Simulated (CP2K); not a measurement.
TaRu under changes of volume

One of the cells (16.122 Å³/atom); the others are scaled copies at fixed shape and fractional positions:

```
Ta Ru
1.0
     2.86693    0.00000    0.00000
    -0.95818    2.70207    0.00000
     0.00000    0.00000    4.16242
Ta Ru
1 1
Direct
  0.50000 0.50000 0.50000
  0.00000 0.00000 0.00000
```

The cell comes from a database or a generator and needn't be the stable form of this composition.

```yaml
Program: CP2K 2026.2
Functional: PBE
Potentials_or_basis: POTENTIAL_UZH Ta GTH-PBE-q13, Ru GTH-PBE-q16; TZVP-MOLOPT-PBE-GTH basis
Density_cutoff: 6123 eV
k_mesh: 10 × 10 × 7
Occupations: fermi-dirac, width 0.05 eV
Spin: no spin polarisation
```

| volume (Å³/atom) | energy over the lowest point (meV/atom) | pressure (GPa) |
| --- | --- | --- |
| 15.155 | ? | ? |
| 15.477 | 16.18 | 9.6 |
| 15.800 | 2.76 | 4.0 |
| 16.122 | 0.00 | -1.0 |
| 16.445 | 6.79 | -5.5 |
| 16.767 | 22.15 | -9.5 |
| 17.090 | 45.21 | -13.2 |

Task: What does the run at 15.155 Å³/atom give?

Result: Energy over the lowest point 41.45 meV/atom; pressure 15.8 GPa.

Worked out: A Birch-Murnaghan fit of order 3 (a polynomial in V^(-2/3)) to the other rows has its minimum at 16.05 Å³/atom with B0 = V·E''(V) = 242 GPa and B' = 4.4 at fixed shape and positions, which overstates the stiffness. It gives 41.43 meV/atom at 15.155 Å³/atom, against the run's 41.45, and -dE/dV = 15.7 GPa, against 15.8.

Energies are extrapolated to zero smearing.

Caveats: the basis of atomic orbitals isn't converged, which shifts pressures, moduli and gaps.

Run times: 7 timed runs behind this (PBE single point; inputs of 2 atoms) needed 2.1 to 2.6 min of wall time each (median 2.3 min), on one thread of Arm Neoverse V2. Launch command: `OMP_NUM_THREADS=1 cp2k.psmp -i taru_eos.inp -o taru_eos.out`. The hosts were shared, so the times are rough.
